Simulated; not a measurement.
Level of theory: DFT PBE, scalar-relativistic, plane waves, PAW. All cells share a 420 eV cutoff and Γ-centred k meshes spaced at most about 0.3 Å⁻¹ (about 0.25 or finer for metals, 2π included). No spin polarisation.

Temperature and zero-point effects are left out.

Task: Order these relaxed structures of InSb by energy, lowest first, with the energy over the lowest of them.
A.

```cif
data_structure
_symmetry_space_group_name_H-M 'P4/mmm'
_symmetry_Int_Tables_number 123
_cell_length_a 3.2999
_cell_length_b 3.2999
_cell_length_c 5.1916
_cell_angle_alpha 90.000
_cell_angle_beta 90.000
_cell_angle_gamma 90.000
_cell_volume 56.53
loop_
_atom_site_label
_atom_site_type_symbol
_atom_site_symmetry_multiplicity
_atom_site_Wyckoff_symbol
_atom_site_fract_x
_atom_site_fract_y
_atom_site_fract_z
_atom_site_occupancy
In1 In 1 c 0.50000 0.50000 0.00000 1
Sb1 Sb 1 b 0.00000 0.00000 0.50000 1
```

B.

```cif
data_structure
_symmetry_space_group_name_H-M 'Immm'
_symmetry_Int_Tables_number 71
_cell_length_a 3.3045
_cell_length_b 5.5821
_cell_length_c 6.1234
_cell_angle_alpha 90.000
_cell_angle_beta 90.000
_cell_angle_gamma 90.000
_cell_volume 112.95
loop_
_atom_site_label
_atom_site_type_symbol
_atom_site_symmetry_multiplicity
_atom_site_Wyckoff_symbol
_atom_site_fract_x
_atom_site_fract_y
_atom_site_fract_z
_atom_site_occupancy
In1 In 2 d 0.50000 0.00000 0.50000 1
Sb1 Sb 2 b 0.50000 0.00000 0.00000 1
```

Result: B (0 meV/atom), A (79 meV/atom). Forms: B Immm; A CuAu (L1_0) type, P4/mmm. Counting Sb atoms around In (those within 1.25 times the shortest such distance or 1.15 times the sum of covalent radii; the shortest distance is added where it is long for a bond): B has In 6; A has In 8 from 3.5 Å. Origin: A, invented; B, reached from a Materials Project cell (its symmetry changed). The lowest form computed isn't among them: it has the zinc blende type, space group F-43m (No. 216), 36.5 Å³/atom, is reached from a cell as deposited in COD and lies 130 meV/atom below the best shown.

These runs have no spin–orbit coupling, which can matter for Sb. Cells relaxed within their symmetry can be saddle points. Some candidate types were left out of the draw beforehand, so a known form may be missing.
